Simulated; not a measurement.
# MnPt (P4/mmm): notebook

One crystal, MnPt, is run at these levels: PBE, revPBE+D3(BJ); tasks: single point, relaxation of cell and atoms.

Program: an electronic-structure code. These are calculated values, not measurements. Logs are shortened: lines on timing, memory, paths and dates and some standing lists are left out, and cuts for length are marked.

## Step 1: The crystal as given

Symmetry: P4/mmm, No. 123, tetragonal system. Conventional cell: a = 2.830 Å, b = 2.830 Å, c = 3.660 Å, α = 90.00°, β = 90.00°, γ = 90.00°. Pt (site symmetry 4/mmm) has 8 Mn at 2.71 Å and 4 Pt at 2.83 Å as nearest neighbours. Around Mn (site symmetry 4/mmm) lie 8 Pt at 2.71 Å and 4 Mn at 2.83 Å.

## Step 2: Single point, PBE, collinear spin, ferromagnetic start

Input file input.yaml:

```yaml
crystal:
  lattice:
    - [2.83, 0.0, 0.0]
    - [0.0, 2.83, 0.0]
    - [0.0, 0.0, 3.66]
  atoms:
    - { symbol: Pt, position: [0.5, 0.5, 0.5] }
    - { symbol: Mn, position: [0.0, 0.0, 0.0], spin: 4.0 }
kpoints:
  mp_grid: { grid: [9, 9, 7] }
scf:
  occupations: { method: gaussian, width: 0.013 }
hamiltonian:
  xc: pbe
  pseudopotentials: { kind: all_electron, lapw: { basis_error: 0.001 } }
magnetization:
  spin_polarized: true
output:
  forces: true
  stress: true
  eigenvalues: true
```

Potentials or basis: all-electron LAPW, scalar-relativistic.

Started as:

```bash
$ dft run input.yaml --threads 2 --pin off --max-ram 6144MiB --backend cpu --events-out ev --progress --plain --runs-dir out
```

What it wrote:

```text
Warning: RAYON_NUM_THREADS=2 ignored (pool sized by the plan → 2); use --threads N
LAPW: plane waves up to 8.351 Å⁻¹, error target 1.0e-3 eV per atom; small_component_spin mean_spin; Mn in spheres of 1.315 Å, 15 of its electrons in bands, Dirac shells []; Pt in spheres of 1.397 Å, 42 of its electrons in bands, Dirac shells [] (how accurate: hamiltonian.pseudopotentials.lapw.basis_error, Limitations)
Engine: dft, aarch64-unknown-linux-gnu
Pseudopotentials: kind: all_electron
Pseudopotential: Pt, LAPW, valence charge 42, lapw/all_electron/scalar/gaussian/Pt, Koelling and Harmon's equation, gaussian nucleus
Pseudopotential: Mn, LAPW, valence charge 15, lapw/all_electron/scalar/gaussian/Mn, Koelling and Harmon's equation, gaussian nucleus
Functional definition: PBE
  parameter kappa = 0.804
  parameter beta = 0.06672455060314922
  exchange = pbe_x(kappa = kappa, mu = beta*pi^2/3)
  correlation = pbe_c(beta = beta)
Crystal: 2 atoms, lattice volume = 29.313 Å³
Basis set: ecut = 265.71886752690176 eV, 285 PW (Γ), exchange–correlation at level 2
Bands: 37, of which v1, the nominal top of the filled ones, is band 29 counted from 1 (28 counted from 0)
Symmetry: 16 space group operations
Space group: P4/mmm (ITA 123), of the structure as read, at distance tolerance 3.1e-5 Å
Magnetic group: BNS 123.339 (UNI 999), of the structure as read, at distance tolerance 3.1e-5 Å
k-points: 60 of 567
Non-local potential: Pt, projectors of the file, none
Non-local potential: Mn, projectors of the file, none
Initial density: superposition of atomic densities (chi_scale 0.1, normalization cell)
Starting moments: Σ|m| = 4 μB on 1 of 2 sites
Initial wavefunctions: plane waves of lowest kinetic energy (no species holds an atomic orbital)
Functional: x = pbe(κ = 0.804, μ = 0.2195149727645171), c = pbe(β = 0.06672455060314922)
iter 1 solved again at ethr=4.20e-3 eV; its pass at ethr=1.00e-1 eV (dr2=2.39e0 eV) is discarded
SCF iter   1: F=—  HF=-532487.077084 eV  |F-HF|=—  |Δ(HF+E_count)|=         —  Δρ=4.51e-2 (↑2.54e-2 ↓4.51e-2)  dr2=2.40e0  dr2_m=7.00e-2  M=3.398 μB ∫|m|=3.471 μB  β_m=0.30  ethr=4.20e-3  ⟨swp⟩=2.0  Hψ=28326  notcnv=0
Mixer restart at iter 1: flushing history
preconditioner: auto → Kerker (q_TF=auto, 3.048 Å⁻¹)  [metal: Δε(μ)=0.009 eV  Ē_g=10.899 eV  σ=0.013 eV  W_gap=0.36  n_scr=14 (ndim 8)  ℏωp=28.3 eV  f_vac=0.000  D(μ)=3.79/eV (n_scr^D=56)]
spin=Collinear: Kerker preconditioning applied to the charge; magnetization (m = ρ↑ − ρ↓) channel mixes plain (no charge-response kernel on spin).
iter 2 solved again at ethr=9.06e-5 eV; its pass at ethr=4.20e-3 eV (dr2=5.16e-2 eV) is discarded
SCF iter   2: F=—  HF=-532486.096638 eV  |F-HF|=—  |Δ(HF+E_count)|=   9.80e-1  Δρ=1.16e-2 (↑7.41e-3 ↓1.16e-2)  dr2=5.17e-2  dr2_m=1.45e-2  M=4.123 μB ∫|m|=4.174 μB  β_m=0.27  ethr=9.06e-5  ⟨swp⟩=2.1  Hψ=22726  notcnv=0
preconditioner: auto → none  [insulator: Δε(μ)=0.023 eV  Ē_g=11.504 eV  σ=0.013 eV  W_gap=0.77  n_scr=14 (ndim 8)  ℏωp=28.3 eV  f_vac=0.000  D(μ)=0.40/eV (n_scr^D=0)  ε∞_Penn≈7.0]
SCF iter   3: F=—  HF=-532486.049298 eV  |F-HF|=—  |Δ(HF+E_count)|=   4.73e-2  Δρ=8.46e-3 (↑4.28e-3 ↓8.46e-3)  dr2=8.97e-3  dr2_m=8.33e-3  M=4.097 μB ∫|m|=4.159 μB  β_m=0.64  ethr=9.06e-5  ⟨swp⟩=2.1  Hψ=13569  notcnv=0
SCF iter   4: F=—  HF=-532486.086536 eV  |F-HF|=—  |Δ(HF+E_count)|=         —  Δρ=6.56e-3 (↑5.70e-3 ↓6.56e-3)  dr2=7.24e-2  dr2_m=2.67e-3  M=4.185 μB ∫|m|=4.264 μB  β_m=0.69  ethr=1.57e-5  ⟨swp⟩=3.0  Hψ=14775  notcnv=0
the basis was enlarged: its passes take 2.2 MiB over the memory plan, 2 of 2 planned eigensolver slots
SCF iter   5: F=—  HF=-532486.069254 eV  |F-HF|=—  |Δ(HF+E_count)|=         —  Δρ=1.53e-3 (↑1.21e-3 ↓1.53e-3)  dr2=1.13e-3  dr2_m=3.93e-4  M=4.173 μB ∫|m|=4.271 μB  β_m=0.69  ethr=1.57e-5  ⟨swp⟩=3.0  Hψ=14210  notcnv=0
Mixer restart at iter 5: flushing history
SCF iter   6: F=—  HF=-532486.070794 eV  |F-HF|=—  |Δ(HF+E_count)|=   1.54e-3  Δρ=1.92e-3 (↑1.92e-3 ↓7.77e-4)  dr2=3.96e-3  dr2_m=1.46e-4  M=4.139 μB ∫|m|=4.244 μB  β_m=0.55  ethr=1.98e-6  ⟨swp⟩=3.0  Hψ=14379  notcnv=0
SCF iter   7: F=—  HF=-532486.068437 eV  |F-HF|=—  |Δ(HF+E_count)|=   2.36e-3  Δρ=7.56e-4 (↑3.34e-4 ↓7.56e-4)  dr2=3.77e-4  dr2_m=4.87e-5  M=4.159 μB ∫|m|=4.263 μB  β_m=0.57  ethr=1.98e-6  ⟨swp⟩=2.5  Hψ=13520  notcnv=0
SCF iter   8: F=—  HF=-532486.068409 eV  |F-HF|=—  |Δ(HF+E_count)|=   2.86e-5  Δρ=2.44e-4 (↑2.44e-4 ↓5.82e-5)  dr2=3.75e-5  dr2_m=3.81e-6  M=4.152 μB ∫|m|=4.259 μB  β_m=0.49  ethr=6.61e-7  ⟨swp⟩=2.0  Hψ=12624  notcnv=0
SCF iter   9: F=—  HF=-532486.068336 eV  |F-HF|=—  |Δ(HF+E_count)|=   7.27e-5  Δρ=1.62e-4 (↑1.62e-4 ↓1.39e-4)  dr2=1.01e-6  dr2_m=5.91e-6  M=4.147 μB ∫|m|=4.255 μB  β_m=0.75  ethr=6.59e-8  ⟨swp⟩=2.0  Hψ=12552  notcnv=0
SCF iter  10: F=—  HF=-532486.068351 eV  |F-HF|=—  |Δ(HF+E_count)|=   1.46e-5  Δρ=9.91e-5 (↑9.91e-5 ↓5.31e-5)  dr2=1.28e-5  dr2_m=5.77e-7  M=4.145 μB ∫|m|=4.254 μB  β_m=0.69  ethr=1.78e-9  ⟨swp⟩=3.0  Hψ=13577  notcnv=0
SCF iter  11: F=—  HF=-532486.068336 eV  |F-HF|=—  |Δ(HF+E_count)|=   1.43e-5  Δρ=7.06e-6 (↑7.06e-6 ↓3.37e-6)  dr2=3.79e-8  dr2_m=4.82e-9  M=4.144 μB ∫|m|=4.254 μB  β_m=0.72  ethr=1.78e-9  ⟨swp⟩=3.0  Hψ=13482  notcnv=0
SCF iter  12: F=-532486.068336 eV  HF=-532486.068336 eV  |F-HF|=1.68e-8  |Δ(HF+E_count)|=   7.24e-8  Δρ=2.90e-6 (↑1.56e-6 ↓2.90e-6)  dr2=7.07e-9  dr2_m=7.52e-10  M=4.144 μB ∫|m|=4.254 μB  ethr=6.65e-11  ⟨swp⟩=2.7  Hψ=12715  notcnv=0
SCF 1 converged in 12 iterations: F = -532486.068336 eV  dr2 = 7.07e-9
SCF converged after 12 iterations
Magnetization: 4.1439 μB (30.5719 up, 26.4281 down)
Absolute magnetization: 4.2535 μB (∫|ρ↑−ρ↓|)
Spin contamination: 0.1046 ħ² per cell (⟨S²⟩ above its minimum at these occupations)
Per-site moments (μB) at R_I (Å): [(0.3475965547044666, 1.3966228004304162), (3.7736203645979938, 1.3150832641815093)]
Free energy (F): -532486.068336 eV
Harris-Foulkes:  -532486.068336 eV  (|F-HF|=1.68e-8)
Internal energy: -532486.068133 eV  (E = F + TS)
E sigma→0 (E₀):  -532486.068235 eV
Entropy (-TS):   -0.000203 eV (-0.101 meV/atom)
Fermi energy:    22.368210 eV
--- Per-component energies (eV) ---
  E_band       = -3704.130089
  E_kinetic    = 600820.683698
  E_xc         = -11119.604716
  E_electrostatic = -1122187.147116  (all electrons and nuclei)
  E_smearing   = -0.000203  (= −TS)
  E_closure    = 0.000000  (closes the sum)
  E_atoms      = -532469.954151  (free atoms, spherical and without spin; not in F)
  Σ components = -532486.068336   (vs F -532486.068336, Δ=0.00e0)
  Basis errors (estimates in eV, not in F): energy 2.5e-4 per atom: plane waves 2.1e-4 (1.1e-4 summed), levels above the bands 0.0e0, relativity 4.3e-8, radial functions 4.6e-5, core shells 8.0e-8; eigenvalues (radial functions only) 4.4e-6; not estimated: angular momenta, meshes, grids; target (lapw.basis_error) 1.0e-3; muffin-tin radii Mn 1.315 Å, Pt 1.397 Å
--- Forces (eV/Å), atoms counted from 1 ---
  atom   1  Pt     0.00000000    -0.00000000     0.00000000
  atom   2  Mn    -0.00000000    -0.00000000     0.00000000
  max |Σ_I F_I| component: 8.38e-31 eV/Å
--- Stress (GPa, compression-positive) ---
        5.559541       0.000000       0.000000
        0.000000       5.559541       0.000000
        0.000000       0.000000       1.579981
  P = ⅓ Tr σ = 4.2330 GPa (42.330 kbar)
--- Band table (eV; the first three rows and the last of 120) ---
  k-point 0 ↑: bands = ["-280.8314", "-280.8212", "-280.8116", "-280.8116", "-280.7733", "-76.1206", "-58.6396", "-44.5714", "-44.5694", "-44.5694", "-44.5619", "-44.5348", "-44.5348", "-44.5277", "-30.3587", "-30.2797", "-30.2797", "-27.3480", "-27.3480", "-27.3229", "13.0773", "16.3331", "16.5044", "19.1031", "19.1031", "19.7432", "20.3878", "21.0281", "21.9384", "22.2839", "22.2839", "25.2891", "32.6437", "32.8328", "32.8328", "38.8455", "39.8870"]
  k-point 1 ↑: bands = ["-280.8314", "-280.8212", "-280.8116", "-280.8116", "-280.7733", "-76.1206", "-58.6396", "-44.5714", "-44.5694", "-44.5694", "-44.5619", "-44.5348", "-44.5348", "-44.5277", "-30.3586", "-30.2792", "-30.2792", "-27.3485", "-27.3485", "-27.3261", "13.3469", "16.4470", "16.5996", "19.1978", "19.1978", "19.5982", "20.4547", "20.9198", "21.8582", "22.0187", "22.0187", "24.0683", "33.4051", "33.4051", "34.1729", "38.2013", "40.4376"]
  k-point 2 ↑: bands = ["-280.8314", "-280.8212", "-280.8116", "-280.8116", "-280.7733", "-76.1206", "-58.6396", "-44.5714", "-44.5694", "-44.5694", "-44.5620", "-44.5348", "-44.5348", "-44.5277", "-30.3582", "-30.2780", "-30.2780", "-27.3498", "-27.3498", "-27.3333", "14.0888", "16.7045", "16.8522", "19.2357", "19.4798", "19.4798", "20.6287", "20.6424", "21.3890", "21.3890", "21.6409", "21.9505", "34.9266", "34.9266", "36.9140", "37.5729", "40.4841"]
  k-point 59 ↓: bands = ["-280.7852", "-280.7806", "-280.7806", "-280.7780", "-280.7516", "-75.8639", "-54.5536", "-44.5137", "-44.5078", "-44.5078", "-44.5003", "-44.4943", "-44.4889", "-44.4889", "-30.1615", "-30.1611", "-30.0367", "-23.4468", "-23.4466", "-23.3619", "17.0956", "17.9220", "17.9922", "20.1725", "21.3676", "21.4723", "21.6751", "23.0218", "24.5302", "25.3502", "28.2934", "29.9437", "29.9574", "31.1176", "31.8441", "32.1560", "33.5976"]
```

Wall time 31 s (2 threads of Arm Neoverse V1, shared host); peak memory 0.58 GiB.

What came out:

```yaml
Free_energy: -532486.0683 eV
Pressure: 4.2 GPa
Band_gap_on_the_k_mesh: none (metal or under the smearing width)
Net_moment: 4.14 μB per cell
Absolute_moment: 4.25 μB per cell
Site_moments: Pt +0.35; Mn +3.77 μB
```

Levels at points of the mesh, in eV from the Fermi level:
Spin up:
```
           k point  band 27  band 28  band 29  band 30  band 31  band 32  band 33  band 34  band 35  band 36
(0.00, 0.00, 0.00)    -1.98    -1.34    -0.43    -0.08    -0.08     2.92    10.28    10.46    10.46    16.48
```
Spin down:
```tsv
k point	band 22	band 23	band 24	band 25	band 26	band 27	band 28	band 29	band 30	band 31
(0.00, 0.00, 0.00)	-5.33	-5.30	-2.31	-2.31	-1.05	0.50	1.71	2.53	2.63	2.63
```

[end of part 1 of 2]
